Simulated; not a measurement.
A 4-atom cell of NaRhO₂ (R-3m) from a materials database was relaxed with 5 functionals, cell and atoms free, the symmetry of the start kept (meshes: PBE 8×8×8, r2SCAN 8×8×8, PBEsol 8×8×8, LDA 8×8×8, HSE06 6×6×6). No spin polarisation and no zero-point or thermal motion.

The PBE result:
```cif
data_structure
_symmetry_space_group_name_H-M 'P 1'
_symmetry_Int_Tables_number 1
_cell_length_a 5.4766
_cell_length_b 5.4766
_cell_length_c 5.4766
_cell_angle_alpha 33.502
_cell_angle_beta 33.502
_cell_angle_gamma 33.502
_cell_volume 44.57
loop_
_atom_site_label
_atom_site_type_symbol
_atom_site_fract_x
_atom_site_fract_y
_atom_site_fract_z
_atom_site_occupancy
Na1 Na 0.00000 0.00000 0.00000 1
Rh1 Rh 0.50000 0.50000 0.50000 1
O1 O 0.76765 0.76765 0.76765 1
O2 O 0.23235 0.23235 0.23235 1
```

The symmetry is R-3m (No. 166, trigonal); a = 3.157 Å, c = 15.493 Å in the conventional setting, 11.14 Å³ an atom. Na has 6 O at 2.40 Å; Rh has 6 O at 2.09 Å; O has 3 Rh at 2.09 Å and 3 Na at 2.40 Å.

Question: How does the cell change with r2SCAN?

Answer: a = 3.116 Å, c = 15.321 Å; the volume differs by -3.6 % from PBE's. Na has 6 O at 2.36 Å; Rh has 6 O at 2.07 Å; O has 3 Rh at 2.07 Å and 3 Na at 2.36 Å.

Question: How does the cell change with LDA?

Answer: a = 3.091 Å, c = 14.894 Å; the volume differs by -7.8 % from PBE's. Around Na lie 6 O at 2.33 Å; around Rh lie 6 O at 2.04 Å; around O lie 3 Rh at 2.04 Å and 3 Na at 2.33 Å.

Question: Held at the r2SCAN cell, what mean stress does LDA find, and does its sign point to its own minimum?

Answer: Yes. LDA -8.09 GPa, and its relaxed volume is -4.3 % from r2SCAN's. Compression counts positive, so a positive stress asks for a larger cell.

Wall-clock times with 4 atoms in the input: LDA single point, 4.1 s; PBE band structure, 4.7 s; PBEsol relaxation, 10 s; PBE relaxation, 11 s; LDA relaxation, 12 s; r2SCAN relaxation, 18 s; HSE06 relaxation, 3.6 min. They ran on 2 threads of Arm Neoverse V1. Launch command: `dft run input.yaml --threads 2 --pin off --max-ram 2211MiB --backend cpu --events-out ev --progress --plain --runs-dir out`. The times give a sense of scale, and aren't a controlled comparison. The hosts were shared, so the times are rough. The program was a development build.
